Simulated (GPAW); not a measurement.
The system is FeSi2 (Linzhiite).

```
Fe Si
1.0
     2.68400    0.00000    0.00000
     0.00000    2.68400    0.00000
     0.00000    0.00000    5.12800
Fe Si
1 2
Direct
  0.00000 0.00000 0.00000
  0.50000 0.50000 0.73000
  0.50000 0.50000 0.27000
```

* Program: GPAW 26.7.0
* Task: relaxation of cell and atoms
* Functional: PBEsol
* Dispersion: D3(BJ)+ATM
* Potentials or basis: PAW data sets generated in the run's folder for this functional
* Cutoff: 600 eV
* Basis: pw
* k mesh: 7 × 7 × 4
* Occupations: fermi-dirac, width 0.05 eV
* Spin: collinear spin, ferromagnetic start
* Starting moments: [3.0, 0.0, 0.0] μB

At the start: pressure -3.3 GPa; volume 12.31 Å³/atom.

Where does the relaxation end?

Over 5 steps the energy falls by 4.6 meV/atom and the volume is 12.08 Å³/atom (-1.9 %); space group P4/mmm (No. 123, to 0.05 Å); moment 0.11 μB per cell.

The path:
```tsv
step	energy change (eV)	largest force (eV/Å)	pressure (GPa)	volume (Å³)
1	0.0000	0.4032	-3.35	36.94
2	-0.0066	0.2372	-2.85	36.81
3	-0.0128	0.1167	-1.09	36.42
4	-0.0133	0.0724	-0.74	36.37
5	-0.0137	0.0014	0.00	36.25
```

Final structure:
```
Fe Si
1.0
     2.67058    0.00000    0.00000
     0.00000    2.67058    0.00000
     0.00000    0.00000    5.08306
Fe Si
1 2
Direct
  0.00000 0.00000 0.00000
  0.50000 0.50000 0.72716
  0.50000 0.50000 0.27284
```

Caveat: each step starts from the last one's moments, so a moment once lost doesn't come back; the real-space grid changes only in steps as the cell moves; pairwise dispersion overbinds metals, which lowers pressure and volume.

Cost: the GPAW run behind this (3 atoms in its input) took 2.3 min on one thread of Arm Neoverse V1. The host was shared, so the time is rough.
